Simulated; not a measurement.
**Relativity along a family in space group Fm-3m**

All-electron LAPW with PBE. Each compound is solved scalar-relativistically and non-relativistic at one fixed cell (conventional cell and sites; prototypes and MP cells are computed structures that needn't be known phases). Gaps are the smallest over the k mesh and a high-symmetry path, and those under 0.4 eV may close elsewhere:

Al: a = 4.05 Å, b = 4.05 Å, c = 4.05 Å; Al 4a (0.000 0.000 0.000); 14×14×14 mesh, smearing 0.05 eV, COD 4313206, reported
S: a = 3.99 Å, b = 3.99 Å, c = 3.99 Å; S 4a (0.000 0.000 0.000); 16×16×16 mesh, smearing 0.03 eV, fcc type, relaxed by us
Cu: a = 3.62 Å, b = 3.62 Å, c = 3.62 Å; Cu 4a (0.000 0.000 0.000); 19×19×19 mesh, smearing 0.08 eV, COD 5000216, reported
Nb: a = 4.23 Å, b = 4.23 Å, c = 4.23 Å; Nb 4a (0.000 0.000 0.000); 13×13×13 mesh, smearing 0.08 eV, COD 1534903, reported
Pd: a = 3.89 Å, b = 3.89 Å, c = 3.89 Å; Pd 4a (0.000 0.000 0.000); 18×18×18 mesh, smearing 0.05 eV, COD 9008478, reported
Ac: a = 5.31 Å, b = 5.31 Å, c = 5.31 Å; Ac 4a (0.000 0.000 0.000); 11×11×11 mesh, smearing 0.05 eV, COD 9008458, reported

```tsv
compound	largest Z	P scalar (GPa)	P non-relativistic less P scalar (GPa)	gap scalar (eV)	gap non-relativistic (eV)
Al	13	-0.6	-0.05	none	none
S	16	0.1	+0.13	none	none
Cu	29	1.7	?	none	none
Nb	41	-1.1	?	none	none
Pd	46	7.5	?	none	none
Ac	89	6.4	-11.86	none	none
```

Q: Give the missing entry: row "Nb", column "P non-relativistic less P scalar (GPa)".

A: +0.77.

Q: What belongs in the row "Cu", column "P non-relativistic less P scalar (GPa)"?

A: +4.25.

Q: What belongs in the row "Pd", column "P non-relativistic less P scalar (GPa)"?

A: +9.53.

Timing: 12 timed runs behind this needed 2.9 to 33 s of wall time each (median 7.7 s), on one thread of various Arm Neoverse and Intel Xeon processors (where recorded). Launch command of the longest: `dft run input.yaml --threads 1 --pin off --max-ram 2048MiB --backend cpu --events-out ev --progress --plain --runs-dir out`. Some hosts were shared with other jobs. The program was a development build.
